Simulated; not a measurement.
This script makes an equation of state with a fit of CaSn, space group Cmcm with the Python package of the program (0.2.0).

The script, `eos_casn.py`:
```python
"""Equation of state of CaSn."""

import warnings

import dft as az
import numpy as np
from pymatgen.analysis.eos import EOS

FILLING = "fermi_dirac"
XC = "pbesol"
KGRID = (5, 5, 5)

VECTORS = np.array([
    [2.413759, -5.753652, 0.0],
    [2.413759, 5.753652, 0.0],
    [0.0, 0.0, 4.38321],
])
SITES = [
    ("Ca", [0.133314, 0.866686, 0.25]),
    ("Ca", [0.866686, 0.133314, 0.75]),
    ("Sn", [0.415654, 0.584346, 0.25]),
    ("Sn", [0.584346, 0.415654, 0.75]),
]


def on_lattice(cell):
    crystal = az.Crystal(lattice=az.Lattice.of(cell))
    for symbol, position in SITES:
        crystal = crystal.atom(symbol, position)
    return crystal

warnings.simplefilter("ignore", az.DeckWarning)

# uniform scaling of the cell
volumes, energies, pressures = [], [], []
for scale in np.linspace(0.94, 1.06, 7):
    cell = VECTORS * scale ** (1 / 3)
    setup = on_lattice(cell).calculation()
    setup = setup.occupations(FILLING, width=100 * az.meV)
    setup = setup.basis(17 * az.Ha).functional(XC)
    setup = setup.kpoints(*KGRID)
    setup = setup.stress()
    summary = setup.run(threads=1, pin="off").report
    volumes.append(abs(np.linalg.det(cell)) / len(SITES))
    energies.append(summary["free_energy_ev"] / len(SITES))
    pressures.append(np.trace(summary["stress_gpa"]) / 3)
    print(f"V = {volumes[-1]:8.4f} A^3/atom  F = {energies[-1]:.5f} eV/atom  P = {pressures[-1]:8.3f} GPa")

for form in ["birch_murnaghan", "vinet", "pourier_tarantola"]:
    fit = EOS(eos_name=form).fit(volumes, energies)
    print(f"{form:18s} V0 {fit.v0:8.4f} A^3/atom  B0 {fit.b0_GPa:7.1f} GPa  B1 {fit.b1:5.2f}")
```

Its results, one of them left out:

| V (Å³/atom) | F less the lowest row shown (meV/atom) |
| --- | --- |
| 28.611 | ? |
| 29.219 | 0.00 |
| 29.828 | 0.64 |
| 30.437 | 4.43 |
| 31.046 | 11.01 |
| 31.654 | 20.08 |
| 32.263 | 31.36 |

What is the missing energy at 28.611 Å³ an atom?

A third-order Birch-Murnaghan fit, E = E0 + (9 V0 B0 / 16) [(t - 1)³ B' + (t - 1)² (6 - 4t)] with t = (V0/V)^(2/3), through the 6 rows shown gives V0 = 29.405 Å³, B0 = 43.4 GPa, B' = 4.69 and E0 = -0.16 meV. At V = 28.611 Å³, t = 1.01843, and the fit extrapolates to 2.90 meV. The run gave 2.88 meV, a miss of 0.02 meV.

Caveats:
- Shape and fractional positions are held along the curve, so the bulk modulus is an upper value where they are free to relax.
- For a metal this k-point mesh is coarse: on a finer one energies can move by several to tens of meV an atom and pressures by half a GPa or more, differences at one mesh by less.
- Pressure is positive in compression.
- The structure comes from a database of computed cells and needn't be a stable or known phase.
- Run time: 45 s on 1 thread of Arm Neoverse V1, on a shared host, peak memory 0.56 GiB.
